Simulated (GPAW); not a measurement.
Al: relaxation of cell and atoms with PW91+D4

Crystal: Al.

```
CELL_PARAMETERS angstrom
-1.57590 1.65692 1.65798
1.47948 -1.59764 1.50228
1.61445 1.63620 -1.59870
ATOMIC_POSITIONS crystal
Al 0.00000 0.00000 0.00000
```

This isn't the form of Al at room conditions, which is fcc.

The cell isn't the ideal one: cell sheared at random, sigma 0.03, atoms nudged by 0.01 Å.

```
Program             : GPAW 26.7.0
Task                : relaxation of cell and atoms
Functional          : PW91
Dispersion          : D4
Potentials or basis : PAW data sets generated in the run's folder for this functional
Cutoff              : 600 eV
Basis               : pw
k mesh              : 11 × 12 × 12
Occupations         : fermi-dirac, width 0.05 eV
Spin                : no spin polarisation
Maxiter             : 150
Optimizer           : BFGS
Fmax                : 0.01 eV/Å
Max steps           : 100
```

```json
{
  "Relaxed volume": "16.05 Å³/atom",
  "Relaxed cell": "a = 2.802 Å, b = 3.999 Å, c = 2.851 Å, α = 134.52°, β = 60.08°, γ = 135.19°",
  "Space group after relaxing (to 0.05 Å)": "I4/mmm (No. 139)",
  "Energy gained by relaxing": "117.5 meV/atom",
  "Ionic steps": "35",
  "Pressure after relaxing": "0.0 GPa",
  "Band gap on the k mesh": "none (metal or under the smearing width)",
  "Dispersion energy per atom": "-0.286 eV"
}
```

Step by step:
```csv
step,energy change (eV),largest force (eV/Å),pressure (GPa),volume (Å³)
1,0.0000,0.0000,2.56,16.08
2,-0.0056,0.0000,1.53,16.25
3,-0.0139,0.0000,-0.81,16.69
4,-0.0157,0.0000,-1.19,16.76
5,-0.0187,0.0000,-1.05,16.71
6,-0.0512,0.0000,0.97,16.31
7,0.0205,0.0000,8.77,15.37
8,-0.0200,0.0000,6.49,15.63
9,-0.0027,0.0000,-2.39,17.69
10,-0.0828,0.0000,-2.92,17.03
11,-0.0965,0.0000,-2.04,16.74
12,-0.0981,0.0000,-1.14,16.55
13,-0.0994,0.0000,-0.78,16.47
14,-0.1016,0.0000,-0.46,16.38
15,-0.1030,0.0000,-0.66,16.40
16,-0.1047,0.0000,-1.08,16.46
17,-0.1071,0.0000,-1.36,16.47
18,-0.1110,0.0000,-1.24,16.37
19,-0.1138,0.0000,-0.14,16.09
20,-0.1149,0.0000,-0.34,16.14
21,-0.1153,0.0000,-0.17,16.10
22,-0.1158,0.0000,0.25,16.01
23,-0.1161,0.0000,0.27,16.01
24,-0.0584,0.0000,2.60,15.87
25,-0.1138,0.0000,0.35,16.00
26,-0.1159,0.0000,0.23,16.02
27,-0.1166,0.0000,0.09,16.04
28,-0.1169,0.0000,0.09,16.05
29,-0.1171,0.0000,0.14,16.03
30,-0.1172,0.0000,0.16,16.03
31,-0.1173,0.0000,0.22,16.01
32,-0.1174,0.0000,0.23,16.01
33,-0.1175,0.0000,0.18,16.02
34,-0.1175,0.0000,0.08,16.04
35,-0.1175,0.0000,0.01,16.05
```

Final structure:
```cif
data_structure
_symmetry_space_group_name_H-M 'P 1'
_symmetry_Int_Tables_number 1
_cell_length_a 2.8019
_cell_length_b 3.9992
_cell_length_c 2.8513
_cell_angle_alpha 134.520
_cell_angle_beta 60.081
_cell_angle_gamma 135.189
_cell_volume 16.05
loop_
_atom_site_label
_atom_site_type_symbol
_atom_site_fract_x
_atom_site_fract_y
_atom_site_fract_z
_atom_site_occupancy
Al1 Al 0.00000 0.00000 0.00000 1
```

Levels at points of the mesh, in eV from the Fermi level:
```
           k point  band 1  band 2  band 3  band 4
(0.00, 0.00, 0.00)  -11.29   12.63   12.78   13.02
(0.00, 0.00, 0.50)   -3.18   -1.88    5.47    5.92
(0.00, 0.50, 0.00)   -4.68   -4.45   11.33   11.41
(0.00, 0.50, 0.50)   -4.66   -4.42   11.29   11.35
```

It took 34 min on 1 thread of Arm Neoverse V1, with other jobs on the host, peak memory 0.37 GiB.

Caveat: the real-space grid changes only in steps as the cell moves; pairwise dispersion overbinds metals, which lowers pressure and volume; the program warned that so skewed a cell can give wrong results.
